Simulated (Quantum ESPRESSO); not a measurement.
Crystal: TiZn3.

```xyz
4
Lattice="3.8808 0.0000 0.0000 0.0000 3.8808 0.0000 0.0000 0.0000 3.8808" Properties=species:S:1:pos:R:3 pbc="T T T"
Zn    1.9404    0.0000    1.9404
Zn    1.9404    1.9404    0.0000
Zn    0.0000    1.9404    1.9404
Ti    0.0000    0.0000    0.0000
```

The cell comes from a database or a generator and needn't be the stable form of this composition.

| Item | Value |
| --- | --- |
| Program | Quantum ESPRESSO 7.5 |
| Task | single point |
| Functional | PBE |
| Potentials or basis | SSSP 1.3 efficiency PBE |
| Cutoff | 748 eV |
| Density cutoff | 5987 eV |
| k mesh | 7 × 7 × 7 |
| Occupations | fermi-dirac, width 0.05 eV |
| Spin | no spin polarisation |

On this cell: pressure 3.3 GPa; largest force zero by symmetry; band gap on the k mesh none (metal or under the smearing width).

The same run follows on a disturbed copy (atoms moved at random, drawn with an rms of 0.05 Å):

```
Zn Ti
1.0
     3.88083    0.00000    0.00000
     0.00000    3.88083    0.00000
     0.00000    0.00000    3.88083
Zn Ti
3 1
Cartesian
  1.9930 0.0274 1.9082
  1.9461 1.9640 -0.0038
  -0.0236 1.9319 1.9552
  0.0002 -0.0298 0.0323
```

Question: What does the disturbed cell give?

Answer: The energy (extrapolated to zero smearing) moves by +7.5 meV/atom; pressure 3.5 GPa; largest force 0.544 eV/Å; band gap on the k mesh none (metal or under the smearing width).

Forces on the atoms (eV/Å):
```
Zn  -0.329 -0.114  0.292
Zn  -0.093 -0.195  0.010
Zn   0.203 -0.034  0.058
Ti   0.219  0.344 -0.360
```

Stress tensor (GPa, compression positive):
```
 3.63  0.09 -0.21
 0.09  3.48  0.02
-0.21  0.02  3.46
```

Of two timed runs behind this (PBE single point; inputs of 4 atoms), the shorter needed 78 s of wall time and the longer 8.7 min, on one thread of Arm Neoverse V2. Launch command: `OMP_NUM_THREADS=1 pw.x -in pw.in > pw.out`. The hosts were shared, so the times are rough.
